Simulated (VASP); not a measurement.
InPt3, 4 atoms in the cell. It takes space group Pm-3m (No. 221, cubic). The conventional cell has a = 4.118 Å, b = 4.118 Å, c = 4.118 Å, α = 90.00°, β = 90.00°, γ = 90.00°. In (site symmetry m-3m) is surrounded by 12 Pt at 2.91 Å. Pt (site symmetry 4/mmm) is surrounded by 4 In at 2.91 Å and 8 Pt at 2.91 Å.  The cell isn't the ideal one: strained and moved within the space group.

```yaml
Program: VASP 6.6.1
Task: single point
Functional: PBEsol
Potentials_or_basis: VASP PAW PBE potentials, release 64 (In_d, Pt)
Cutoff: 520 eV
k_mesh: 10 × 10 × 10
Occupations: gaussian, width 0.1 eV
Spin: no spin polarisation
Dipole_correction: no
Further_INCAR_settings: ALGO = Normal; EDIFF = 1e-06; NBANDS = 30
```

Potentials or basis: VASP PAW PBE potentials, release 64 (In_d, Pt).

Run with:

```console
$ cat potpaw_PBE.64/In_d/POTCAR potpaw_PBE.64/Pt/POTCAR > POTCAR
$ mpirun -np 1 vasp_std > vasp.out
```

Hardware: 1 thread of Intel(R) Xeon(R) 6975P-C (Granite Rapids), with other jobs on the host.

Problem. How long does it take, and how much memory?

Solution. It took 28 s on 1 thread of Intel(R) Xeon(R) 6975P-C (Granite Rapids), on a shared host, peak memory 0.24 GiB. Counts: scf iterations 12, k points 56.
